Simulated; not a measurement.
Runs of the program on Cu2Se (Berzelianite). The structure is cubic, space group F-43m (No. 216). Conventional cell: a = 5.840 Å, b = 5.840 Å, c = 5.840 Å, α = 90.00°, β = 90.00°, γ = 90.00°. Se (site symmetry -43m) has 4 Cu at 2.53 Å as nearest neighbours. Cu (site symmetry -43m) is surrounded by 4 Cu at 2.53 Å. Cu (site symmetry -43m) has 4 Se at 2.53 Å and 4 Cu at 2.53 Å as nearest neighbours.

```csv
task,level,potentials or basis,spin,U,cell,k mesh,cutoff (eV),smearing,temperature,points for each segment of the path,hubbard projectors,double counting,other keys,gap on the mesh (eV),pressure (GPa)
atomic charges,LDA,built-in PAW large core,off,-,volume scaled by 1.04,8 × 8 × 8,420,tetrahedron,-,-,-,-,scf.occupations.width = left out; scf.occupations.method = tetrahedron,none,(a)
relaxation of the atoms,PBE+D4,built-in PAW large core,off,-,"atoms relaxed from: atoms moved at random, drawn with an rms of 0.02 Å",6 × 6 × 6,420,methfessel-paxton 0.1 eV,-,-,-,-,-,-,-5.7
band structure,revPBE+D3(BJ),PseudoDojo standard (PBE files),"non-collinear, random start, SOC",-,"atoms moved at random, drawn with an rms of 0.1 Å",6 × 6 × 6,1252,tetrahedron,-,14,-,-,-,none,-7.2
electric field gradients,PBEsol+D4+U,built-in PAW polarizable,off,Cu d U = 3 eV,as given,8 × 8 × 8,420,fixed,-,-,all-electron-atomic,fll (the default),-,none,-8.5
```

Question: Fill in the values left out.

Answer: (a) -12.3.

Caveats: this set keeps more shells in the core, which shifts pressures and gaps (some runs); the PAW data sets come from PBE, with cores solved anew for the run's functional, which leaves a small shift of forces and pressure (some runs); with tetrahedron occupations forces and stress needn't match the slope of the energy (some runs); the thresholds are loose for stress (some runs); pairwise dispersion overbinds metals, which lowers pressure and volume (some runs); the potentials were made for another functional, which shifts forces and pressure (some runs); the starting moments weren't kept (some runs).

A k mesh can miss the band edges, and rows without SOC leave out spin-orbit coupling on Se.

A gap of «none» marks a metal or a gap under the smearing width.

The runs don't all hold the same shells in valence.

Run times: 4 timed runs behind this (inputs of 3 atoms) took 4.4 s to 13 min of wall time each, on 2 threads of Arm Neoverse V1. Of these: PBE+D4 relaxation, 18 s; revPBE+D3(BJ) band structure with spin-orbit coupling, 13 min. Launch command: `dft run input.yaml --threads 2 --pin off --max-ram 5120MiB --backend cpu --events-out ev --progress --plain --runs-dir out`. The times give a sense of scale, and aren't a controlled comparison. The hosts were shared with other jobs. The program was a development build.
